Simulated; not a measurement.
Input of a run:

Contents of input.yaml:

```yaml
crystal:
  lattice:
    - [4.555, 0.0, 0.0]
    - [-2.2775, 3.9447457142, 0.0]
    - [0.0, 0.0, 6.977]
  atoms:
    - { symbol: Pb, position: [0.0, 0.0, 0.0] }
    - { symbol: I, position: [0.6666666667, 0.3333333333, 0.735] }
    - { symbol: I, position: [0.3333333333, 0.6666666667, 0.265] }
kpoints:
  mp_grid: { grid: [7, 7, 4] }
  band_path:
    path:
      - [0.0, 0.0, 0.0]
      - [0.5, 0.0, 0.0]
      - [0.3333333333, 0.3333333333, 0.0]
      - [0.0, 0.0, 0.0]
      - [0.0, 0.0, 0.5]
      - [0.5, 0.0, 0.5]
      - [0.3333333333, 0.3333333333, 0.5]
      - [0.0, 0.0, 0.5]
    npoints: 8
scf:
  occupations: { method: fermi_dirac, width: 0.05 }
hamiltonian:
  xc: pbe
  pseudopotentials: { kind: all_electron, lapw: { basis_error: 0.002 } }
output:
  forces: true
  stress: true
  eigenvalues: true
```

Potentials or basis: all-electron LAPW, scalar-relativistic.

Command:

```bash
$ dft run input.yaml --threads 2 --pin off --max-ram 6144MiB --backend cpu --events-out ev --progress --plain --runs-dir out
```

Problem. Estimate the pressure.

Solution. 1.8 GPa.

Problem. Predict the band gap along the path.

Solution. 2.22 eV, direct.

Problem. Predict the largest force.

Solution. 0.173 eV/Å.

Forces in eV/Å, atoms in the order of the input:
```
Pb   0.000  0.000  0.000
I    0.000  0.000 -0.173
I    0.000  0.000  0.173
```

Caveat: spin-orbit coupling is left out, which as a rule narrows the gap of such compounds by several tenths of an eV; this functional lacks dispersion, which binds the layers, so the pressure and a relaxed spacing across them are unreliable.

Timing: the PBE band structure behind this (3 atoms in its input) took 22 s (wall time) on 2 threads of Arm Neoverse V1, with a peak memory of 0.39 GiB. The host was shared with other jobs. The program was a development build.
